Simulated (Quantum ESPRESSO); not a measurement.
**KNbO3: phonons with PBE**

The system is KNbO3.

```
Nb K O
1.0
     3.99600    0.00000    0.00000
     0.00000    3.99600    0.00000
     0.00000    0.00000    4.06300
Nb K O
1 1 3
Direct
  0.50000 0.50000 0.50000
  0.00000 0.00000 0.01800
  0.00000 0.50000 0.54000
  0.50000 0.00000 0.54000
  0.50000 0.50000 0.04400
```

Measurements of this composition are mostly on another form, of space group No. 38.

| Property | Result |
| --- | --- |
| Program | Quantum ESPRESSO 7.5 |
| Task | phonons |
| Functional | PBE |
| Potentials or basis | SG15 PBE 1.2 |
| Cutoff | 952 eV |
| Density cutoff | 3810 eV |
| k mesh | 4 × 4 × 4, shifted |
| Occupations | fermi-dirac, width 0.05 eV |
| Spin | no spin polarisation |
| Mixing beta | 0.5 |
| Most SCF iterations | 120 |
| SCF threshold | 1e-09 Ry |

```
Electronic dielectric tensor (diagonal)                 : 6.13, 6.13, 4.88
Born charges (mean of the diagonal)                     : Nb +8.52; K +1.16; O -3.37, -2.82 e
Highest phonon frequency at Γ, LO-TO splitting left out : 565 cm⁻¹
Most unstable mode                                      : 92i cm⁻¹
```

Levels at points of the mesh, in eV from the valence-band top:
```
           k point  band 16  band 17  band 18  band 19  band 20  band 21  band 22  band 23  band 24  band 25
(0.12, 0.12, 0.12)    -1.77    -1.38    -0.87    -0.85    -0.69     2.60     2.88     2.89     6.61     6.72
```

Phonon frequencies in cm⁻¹ (negative: imaginary):
| q point | frequencies |
| --- | --- |
| (0.000, 0.000, 0.000) | -92 -92 -21 57 57 182 190 190 260 271 302 302 489 489 565 |

Electronic dielectric tensor:
```
6.13 0.00 0.00
0.00 6.13 0.00
0.00 0.00 4.88
```

Born effective charge tensors (e):
atom 1, Nb
```
9.15 0.00 0.00
0.00 9.15 0.00
0.00 0.00 7.27
```
atom 2, K
```
1.14 0.00 0.00
0.00 1.14 0.00
0.00 0.00 1.19
```
atom 3, O
```
-6.99  0.00  0.00
 0.00 -1.67  0.00
 0.00  0.00 -1.44
```
atom 4, O
```
-1.67  0.00  0.00
 0.00 -6.99  0.00
 0.00  0.00 -1.44
```
atom 5, O
```
-1.57  0.00  0.00
 0.00 -1.57  0.00
 0.00  0.00 -5.32
```

Optical modes at Γ, degenerate ones joined, polar ones without the macroscopic field:
```tsv
cm⁻¹	components	symmetry	active in	IR intensity, summed ((D/Å)²/amu)
104i	2	E	IR and Raman	156.11
182	1	A1	IR and Raman	0.93
189	2	E	IR and Raman	7.85
260	1	B1	Raman	0.00
271	1	A1	IR and Raman	31.21
302	2	E	IR and Raman	0.14
488	2	E	IR and Raman	35.72
566	1	A1	IR and Raman	29.60
```

Zone-centre frequencies without and with the macroscopic field along z (cm⁻¹):
```tsv
	optical modes in rising order
without	104i 104i 182 189 189 260 271 302 302 488 488 566
with the field	104i 104i 184 189 189 260 302 302 409 488 488 801
```

Run time: 9.1 min on 1 thread of Intel(R) Xeon(R) Platinum 8488C (Sapphire Rapids), on a shared host, peak memory 0.1 GiB.

Caveat: some modes are imaginary; before the sum rule the acoustic modes lie tens of cm⁻¹ from zero, a sign that the density grid also shifts the optical modes; the Born charges break their sum rule by 0.12 e, a sign of too thin a mesh.
